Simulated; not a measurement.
## BN: a jump of Na

All numbers below come from DFT PBE+D3(BJ), scalar-relativistic, plane waves, PAW. (420 eV cutoff, 2×2×2 k-mesh, shifted by half a step, Gaussian smearing of 0.02 eV, no spin polarisation)

Host crystal, relaxed:

```cif
data_structure
_symmetry_space_group_name_H-M 'P 1'
_symmetry_Int_Tables_number 1
_cell_length_a 3.5986
_cell_length_b 3.5986
_cell_length_c 3.5986
_cell_angle_alpha 40.756
_cell_angle_beta 40.756
_cell_angle_gamma 40.756
_cell_volume 17.92
loop_
_atom_site_label
_atom_site_type_symbol
_atom_site_fract_x
_atom_site_fract_y
_atom_site_fract_z
_atom_site_occupancy
B1 B 0.99970 0.99970 0.99970 1
N1 N 0.33274 0.33274 0.33274 1
```

In a supercell of 32 host sites with charge +1, interstitial Na hops to an equivalent place, moving 2.51 Å between the relaxed ends. Climbing-image nudged elastic band at fixed cell with images 0 (start) to 6 (end), the path measured over all atoms, converged to 0.05 eV/Å; the order of the saddle wasn't checked, and the small cell leaves errors of about a tenth of an eV.

Supercell rows in host cell vectors: -1 3 -1; -1 -1 3; 3 -1 -1. Na was set at (0.438, 0.500, 0.625) of the host cell.

At the relaxed start Na has 1 N at 2.19 Å, 3 N at 2.38 Å, 3 B at 2.43 Å, 3 B at 2.51 Å.

(1) What barrier does the band give, and what surrounds the atom at the top?

Results:

(1) 0.01 eV at image 5, where Na has 1 N at 2.21 Å, 1 B at 2.27 Å, 2 N at 2.33 Å, 2 B at 2.41 Å, 2 B at 2.60 Å, 1 N at 2.66 Å. An image lies below the start, so the start isn't the lowest place along this path.

Cost: 1 run of about 4.6 core-minutes, on AMD EPYC 9R45 (Zen 5) (shared hosts).